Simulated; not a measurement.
Crystal: CoPd.

```xyz
2
Lattice="1.3459 0.7771 4.2939 -1.3459 0.7771 4.2939 0.0000 -1.5541 4.2939" Properties=species:S:1:pos:R:3 pbc="T T T"
Pd    0.0000    0.0000    6.4409
Co    0.0000    0.0000    0.0000
```

The cell comes from a database or a generator and needn't be the stable form of this composition.

```yaml
Program: an electronic-structure code
Task: relaxation of cell and atoms
Functional: HSEsol
Potentials_or_basis: built-in PAW
Cutoff: "420 eV (not typed: the program's choice for these potentials)"
k_mesh: 6 × 6 × 6
Occupations: fermi-dirac, width 0.05 eV
Spin: collinear spin, ferromagnetic start
Starting_moments: "[0.0, 2.0] μB"
```

At the start: volume 13.47 Å³/atom.

Q: How do energy, volume and symmetry change on relaxing?

A: It ends after 8 steps and the volume is 13.43 Å³/atom (-0.3 %); space group R-3m (No. 166, to 0.05 Å); moment 2.27 μB per cell.

The path:
| step | energy change (eV) | largest force (eV/Å) | volume (Å³) |
| --- | --- | --- | --- |
| 1 | 0.0000 | 0.0000 | 26.95 |
| 2 | -0.0074 | 0.0000 | 26.71 |
| 3 | -0.0073 | 0.0000 | 26.88 |
| 4 | -0.0098 | 0.0000 | 26.83 |
| 5 | -0.0099 | 0.0000 | 26.85 |
| 6 | -0.0095 | 0.0000 | 26.85 |
| 7 | -0.0095 | 0.0000 | 26.85 |
| 8 | -0.0095 | 0.0000 | 26.85 |

Final structure:
```
Pd Co
1.0
     1.35805    0.78407    4.20330
    -1.35805    0.78407    4.20330
     0.00000   -1.56814    4.20330
Pd Co
1 1
Cartesian
  0.0000 0.0000 6.3050
  0.0000 0.0000 0.0000
```

Caveat: the k mesh is coarse (spacing up to 0.46 Å⁻¹), so the values aren't converged, least of all with exact exchange; the magnetic or orbital state may not be the lowest; the plane-wave basis is chosen anew once the cell has moved, so the energies of steps on either side of that aren't comparable; the pressure holds a Pulay correction of +0.3 GPa for the finite cutoff; the PAW data sets come from PBE, with cores solved anew for the run's functional, which leaves a small shift of forces and pressure.

The HSEsol cell relaxation behind this (2 atoms in its input) needed 11 min of wall time on 2 threads of Intel Xeon Platinum 8259CL (Skylake/Cascade Lake), with a peak memory of 1.4 GiB. Launch command: `dft run input.yaml --threads 2 --pin off --max-ram 5632MiB --backend cpu --events-out ev --progress --plain --runs-dir out`. The host was shared, and the program was a development build.
